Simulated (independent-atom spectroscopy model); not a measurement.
**BaAgSeF: photon attenuation**

Material: BaAgSeF, density 6.143 g/cm³ (from a DFT-relaxed cell). Calculated by the mixture rule from the Elam, Ravel and Sieber tables (narrow beam).

```
hν (keV)  μ/ρ (cm²/g)  half-value layer (mm)  photo (%)  coherent (%)  incoherent (%)
       5        399.1                0.00283       98.9           1.1             0.0
      10        122.5                0.00921       98.0           1.9             0.1
    11.7        80.44                 0.0140       97.4           2.5             0.1
    19.3        31.55                 0.0358       96.1           3.6             0.3
      50        9.389                  0.120       95.8           3.0             1.2
   59.54        5.888                  0.192       94.4           3.6             2.0
    63.1        5.040                  0.224       93.8           3.8             2.3
   140.5       0.6435                   1.75       75.8           7.4            16.8
     150       0.5532                   2.04       73.0           7.7            19.3
     511      0.09071                   12.4       15.3           4.6            80.1
```
